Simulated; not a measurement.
Geometry optimisation: input, command and trajectory.

```yaml
crystal:
  lattice:
    - [3.8384824347, 0.0, 0.0]
    - [0.0, 3.8384824347, 0.0]
    - [0.0, 0.0, 8.1945827605]
  atoms:
    - { symbol: Ti, position: [0.0, 0.0, 0.5] }
    - { symbol: Ti, position: [0.5, 0.5, 0.0] }
    - { symbol: Ti, position: [0.5, 0.5, 0.5] }
    - { symbol: Al, position: [0.0, 0.5, 0.2516609097] }
    - { symbol: Al, position: [0.0, 0.5, 0.7483390903] }
    - { symbol: Al, position: [0.5, 0.0, 0.2516609097] }
    - { symbol: Al, position: [0.5, 0.0, 0.7483390903] }
    - { symbol: Al, position: [0.0, 0.0, 0.0] }
basis:
  ecutwfc: 420
kpoints:
  mp_grid: { grid: [10, 10, 4] }
hamiltonian:
  xc: pbe
scf:
  occupations: { method: gaussian, width: 0.1 }
output:
  forces: true
  stress: true
  eigenvalues: true
relax:
  adjacent_minimum: "off"
  f_tol: 0.01
  max_steps: 30
  cell: { stress_tol: 0.1, fix: [volume] }
```

```bash
dft run input.yaml --threads 2 --pin off --max-ram 5120MiB --backend cpu --events-out ev --progress --plain --runs-dir out
```

Method: DFT PBE, scalar-relativistic, plane waves, PAW.

The volume is held at 0.94 times that of the relaxed cell.

Of 4 frames 3 are shown, positions in Å and forces in eV/Å; the SCF threshold varies from step to step. Steps run on the plane waves of an earlier cell, with a Pulay correction in the pressure. The basis is chosen afresh for the last frame, the zero of the energies, and at times for earlier ones too; energy and pressure step there, also at an unchanged geometry.

```xyz
8
Lattice="3.8385 0.0000 0.0000 0.0000 3.8385 0.0000 0.0000 0.0000 8.1946" Properties=species:S:1:pos:R:3:forces:R:3 pbc="T T T" step=1 free_energy_over_end_meV_per_atom=0.04 pressure_GPa=7.61
Ti    0.0000    0.0000    4.0973    0.0000    0.0000    0.0000
Ti    1.9192    1.9192    0.0000    0.0000    0.0000    0.0000
Ti    1.9192    1.9192    4.0973    0.0000    0.0000    0.0000
Al    0.0000    1.9192    2.0623    0.0000    0.0000   -0.0397
Al    0.0000    1.9192    6.1323    0.0000    0.0000    0.0397
Al    1.9192    0.0000    2.0623    0.0000    0.0000   -0.0397
Al    1.9192    0.0000    6.1323    0.0000    0.0000    0.0397
Al    0.0000    0.0000    0.0000    0.0000    0.0000    0.0000
8
Lattice="3.8390 0.0000 0.0000 0.0000 3.8390 0.0000 0.0000 0.0000 8.1926" Properties=species:S:1:pos:R:3:forces:R:3 pbc="T T T" step=2 free_energy_over_end_meV_per_atom=0.02 pressure_GPa=7.57
Ti    0.0000    0.0000    4.0963    0.0000    0.0000    0.0000
Ti    1.9195    1.9195    0.0000    0.0000    0.0000    0.0000
Ti    1.9195    1.9195    4.0963    0.0000    0.0000    0.0000
Al    0.0000    1.9195    2.0548    0.0000    0.0000    0.0234
Al    0.0000    1.9195    6.1378    0.0000    0.0000   -0.0234
Al    1.9195    0.0000    2.0548    0.0000    0.0000    0.0234
Al    1.9195    0.0000    6.1378    0.0000    0.0000   -0.0234
Al    0.0000    0.0000    0.0000    0.0000    0.0000    0.0000
8
Lattice="3.8387 0.0000 0.0000 0.0000 3.8387 0.0000 0.0000 0.0000 8.1938" Properties=species:S:1:pos:R:3:forces:R:3 pbc="T T T" step=4 free_energy_over_end_meV_per_atom=0.00 pressure_GPa=7.58
Ti    0.0000    0.0000    4.0969    0.0000    0.0000    0.0000
Ti    1.9193    1.9193    0.0000    0.0000    0.0000    0.0000
Ti    1.9193    1.9193    4.0969    0.0000    0.0000    0.0000
Al    0.0000    1.9193    2.0577    0.0000    0.0000    0.0000
Al    0.0000    1.9193    6.1361    0.0000    0.0000    0.0000
Al    1.9193    0.0000    2.0577    0.0000    0.0000    0.0000
Al    1.9193    0.0000    6.1361    0.0000    0.0000    0.0000
Al    0.0000    0.0000    0.0000    0.0000    0.0000    0.0000
```

Time: 25 s on 2 threads of Arm Neoverse V2 (shared host), peak memory 0.53 GiB.